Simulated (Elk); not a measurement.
## Band structure of Zn

```
CELL_PARAMETERS angstrom
0.00000 1.96478 1.96478
1.96478 0.00000 1.96478
1.96478 1.96478 0.00000
ATOMIC_POSITIONS crystal
Zn 0.00000 0.00000 0.00000
```

Structure from Materials Project entry mp-2646972 (possibly hypothetical), not relaxed further.

The calculation used DFT, PBE, all-electron APW+lo, Dirac cores, scalar-relativistic bands in Elk 11.2.3 with local patches.

The runs use a Γ-centred 14×14×14 k mesh, Fermi–Dirac smearing of 0.0544 eV, R·Kmax = 8 on the mean sphere radius, lmax = 10, no spin polarisation; no run of a second program bears this one out, and levels, gaps and moments can depend on Elk's basis and start.

Points in fractions of the reciprocal vectors of this cell: Γ (0, 0, 0), X (0.5, 0, 0.5), U (0.625, 0.25, 0.625), K (0.375, 0.375, 0.75), L (0.5, 0.5, 0.5), W (0.5, 0.25, 0.75). The path joins them by straight lines in the order Γ–X–U–K–Γ–L–W–X; legs that retrace an earlier one aren't tabulated. Energies are in eV from the Fermi level.

**Question.** Is there a gap?

**Answer.** none: bands cross the Fermi level, a metal.

**Question.** List the levels between -14 and 8 eV at the symmetry points.

**Answer.** 
Γ: -10.33, -7.55 (×3), -7.16 (×2)
X: -8.24, -8.16, -6.89, -6.81 (×2), -0.97, 1.76
U: -8.03, -7.86, -7.25, -7.07, -6.90, 0.78, 1.59, 2.68
K: -8.03, -7.86, -7.25, -7.07, -6.90, 0.78, 1.59, 2.68
L: -8.29, -7.55 (×2), -6.88 (×2), -2.88, -1.34
W: -7.89, -7.65 (×2), -7.14, -6.81, 2.28 (×2), 3.13, 4.07

Run time: the Elk run behind this took 36 s of wall time on one thread of Arm Neoverse N1. Command: `OMP_NUM_THREADS=1 elk`. The host was shared with other jobs, which can slow a run.
